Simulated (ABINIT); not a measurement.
Input of an ABINIT 10.8.3 (patched build) run:

Contents of run.abi:

```
# Pseudopotentials
pp_dirpath "./"
pseudos "Te.GGA_PBE-JTH.xml, Zr.GGA_PBE-JTH.xml, Ge.GGA_PBE-JTH.xml"

# Structure
acell 3.866 3.866 8.599 Angstrom
rprim
     1.0000000000     0.0000000000     0.0000000000
     0.0000000000     1.0000000000     0.0000000000
     0.0000000000     0.0000000000     1.0000000000
ntypat 3
znucl 52 40 32
natom 6
typat 1 1 2 2 3 3
xred
     0.5036640000     0.0032970000     0.3723110000
    -0.0086490000     0.5083980000     0.6259330000
     0.5071000000     0.0002950000     0.7487470000
    -0.0052430000     0.4894250000     0.2450000000
     0.5000840000     0.4993810000    -0.0076110000
    -0.0052110000    -0.0043650000     0.0006590000
chkprim 0
chksymtnons 0
tolsym 1.0e-6

# Plane-wave basis
ecut 22.0
pawecutdg 44.0

# k points
kptopt 1
ngkpt 7 7 3
nshiftk 1
shiftk 0.0 0.0 0.0

# Exchange and correlation
ixc 11

# Bands and occupations
nband 39
occopt 3
tsmear 0.00183747

# SCF cycle
nstep 100
tolvrs 1.0e-9

# Output
iomode 3
prtwf 0
prtden 0
prteig 0
prtebands 0
enunit 1
```

Potentials or basis: JTH PAW PBE v2.0.

Launch:

```bash
$ abinit run.abi > log 2>&1
```

**Question.** What does it give for the pressure?

**Answer.** 2.9 GPa.

**Question.** What does it give for the band gap on the k mesh?

**Answer.** None (metal or under the smearing width).

**Question.** What does it give for the largest force?

**Answer.** 0.773 eV/Å.

Stress tensor (GPa, compression positive):
```
 2.55 -0.02 -0.20
-0.02  3.12  0.01
-0.20  0.01  3.02
```

Spin-orbit coupling is left out, which matters for the levels of Te.

The PBE single point behind this (6 atoms in its input) needed 18 min on one thread of Arm Neoverse V2. The host was shared, so the time is rough.
